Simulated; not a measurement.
# CaCrO₄: which input changes reach the field gradients?

Cell: a COD entry, its atoms then relaxed with PBE in this cell.

```
CELL_PARAMETERS angstrom
-3.62500 3.62500 3.17000
3.62500 -3.62500 3.17000
3.62500 3.62500 -3.17000
ATOMIC_POSITIONS crystal
Ca 0.00000 0.00000 0.00000
Ca 0.75000 0.25000 0.50000
Cr 0.50000 0.50000 0.00000
Cr 0.25000 0.75000 0.50000
O 0.52161 0.34105 0.18056
O 0.09105 0.41049 0.31944
O 0.16049 0.34105 0.81944
O 0.09105 0.77161 0.68056
O 0.22839 0.90895 0.31944
O 0.65895 0.47839 0.81944
O 0.58951 0.90895 0.68056
O 0.65895 0.83951 0.18056
```

Atom numbers follow the list; atoms alike are taken as one site, whose name carries the number of the first.

Reference run. The numbers come from a DFT calculation (PBE, plane waves and PAW, scalar-relativistic, 420 eV cutoff, Γ-centred 4×4×4 k-points, Fermi–Dirac smearing 0.02 eV).

It gives V_zz (10²¹ V/m²) O 3.29 (η 0.22), Cr -1.35 (η 0.00), Ca 1.24 (η 0.00). Each of these runs changes the input as listed (caps on SCF iterations aside):

A. scf.initial_density.chi_scale: not typed → 0.1
B. hamiltonian.hubbard: not typed → {sites: [{species: Cr, l: d, u_eff: 5.0}], double_counting: fll}

Q: How does each run end, and how far do the gradients move?

A: 

```tsv
run	O V_zz (η)	Cr V_zz (η)	Ca V_zz (η)	largest change of a gradient tensor, all atoms	note
A	3.29 (0.22)	-1.35 (0.00)	1.24 (0.00)	0.00	converged
B	3.44 (0.15)	-1.27 (0.00)	1.25 (0.00)	0.19	converged
```

Run B moves them most, on O (V_zz from 3.29 to 3.44).

On the reference run: The database entry as given showed forces above 3 eV/Å or a pressure above 30 GPa, though relaxing it moves no atom far.

Cost: 3 timed runs behind this (inputs of 12 atoms) took 13 to 34 s of wall time each, on one thread of Arm Neoverse V2. Launch command: `dft run input.yaml --threads 1 --pin off --max-ram 2560MiB --backend cpu --events-out ev --progress --plain --runs-dir out`. The hosts were shared with other jobs. The program was a development build.
